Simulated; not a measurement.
**ZrRu: levels along high-symmetry lines**

```
Zr Ru
1.0
     3.25000    0.00000    0.00000
     0.00000    3.25000    0.00000
     0.00000    0.00000    3.25000
Zr Ru
1 1
Direct
  0.50000 0.50000 0.50000
  0.00000 0.00000 0.00000
```

Atom numbers follow the list: Zr1, Ru2.

The conventional cell has a = 3.250 Å, b = 3.250 Å, c = 3.250 Å, α = 90.00°, β = 90.00°, γ = 90.00°. Zr (atom 1) is surrounded by 8 Ru at 2.81 Å. Ru (atom 2) is surrounded by 8 Zr at 2.81 Å.

The cell is COD entry 1539013, as deposited and not checked against the literature; nothing was relaxed.

These are results of DFT, PBE, all-electron LAPW, scalar-relativistic, not measurements.

Numerical set-up: a Γ-centred 13×13×13 k mesh, Fermi–Dirac smearing of 0.08 eV, basis error target 0.25 meV/atom, no spin polarisation.

Points in fractions of the reciprocal vectors of this cell: Γ (0, 0, 0), X (0, 0.5, 0), M (0.5, 0.5, 0), R (0.5, 0.5, 0.5). The path joins them by straight lines in the order Γ–X–M–Γ–R–X–R–M; legs that retrace an earlier one aren't tabulated. Energies are in eV from the Fermi level.

Q: Is there a gap?

A: none: bands cross the Fermi level, a metal.

Q: List the levels between -5 and 2.5 eV at the symmetry points.

A: 
Γ: -4.84 (×2), -1.64 (×3), 1.78 (×2)
X: -3.56, -3.26, -3.19, -1.70 (×2), -1.10, -0.93, 1.08 (×2), 1.22
M: -4.94, -4.64, -3.13 (×2), 0.03, 0.63, 1.61 (×2), 2.44
R: -2.71 (×3), -1.93 (×3), 0.10 (×2)

Timing: the run behind this (2 atoms in its input) took 49 s on one thread of Intel Xeon Platinum 8488C (Sapphire Rapids), with a peak memory of 0.55 GiB. Launch command: `dft run input.yaml --threads 1 --pin off --max-ram 2048MiB --backend cpu --events-out ev --progress --plain --runs-dir out`. The host was shared, so the time is rough. The program was a development build.
